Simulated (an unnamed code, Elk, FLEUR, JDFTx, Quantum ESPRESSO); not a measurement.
One calculation of TiC, 6 ways

```
Ti C
1.0
     0.00000    2.16572    2.16572
     2.16572    0.00000    2.16572
     2.16572    2.16572    0.00000
Ti C
1 1
Direct
  0.00000 0.00000 0.00000
  0.50000 0.50000 0.50000
```

The cell is a database's computed one, not the measured one.

Alike in all runs: task equation of state; functional LDA; k mesh 11 × 11 × 11; occupations fermi-dirac, width 0.05 eV; no spin polarisation; no spin-orbit coupling. LDA stands for any of its common fits.

| program and potentials | plane-wave cutoff (eV) | notes | equilibrium volume (Å³/atom) | bulk modulus (GPa) |
| --- | --- | --- | --- | --- |
| JDFTx, PseudoDojo-SR-LDA-0.4.1-standard with smoothed tails | 1143 | - | 9.69 | 282.7 |
| Elk, all-electron APW+lo, large basis | - | - | 9.68 | 283.0 |
| Quantum ESPRESSO, GBRV 1.5 LDA | 612 | - | 9.69 | 282.4 |
| unnamed code, all-electron LAPW, scalar-relativistic | - | - | 9.67 | 282.9 |
| FLEUR, all-electron, FLAPW | - | - | 9.67 | 282.9 |
| Quantum ESPRESSO, PseudoDojo 0.4.1 SR LDA standard | 1143 | - | 9.69 | 282.7 |

The equilibrium volume spans 9.67 (FLEUR, all-electron, FLAPW) to 9.69 Å³/atom (Quantum ESPRESSO, PseudoDojo 0.4.1 SR LDA standard), with all-electron results at 9.67 to 9.68. The bulk modulus spans 282.4 (Quantum ESPRESSO, GBRV 1.5 LDA) to 283.0 GPa (Elk, all-electron APW+lo, large basis), with all-electron results at 282.9 to 283.0.

Differences between rows come from potentials, basis sets and numerical settings, since the functional is the same but for its coding. Runs on potential files found faulty are left out.

Wall-clock times with 2 atoms in the input, where recorded: LDA equation of state in the unnamed code, 47 s on one thread of Arm Neoverse V2. The times give a sense of scale. The hosts were shared, so the times are rough. The unnamed code was a development build. The version of Quantum ESPRESSO was 7.5.
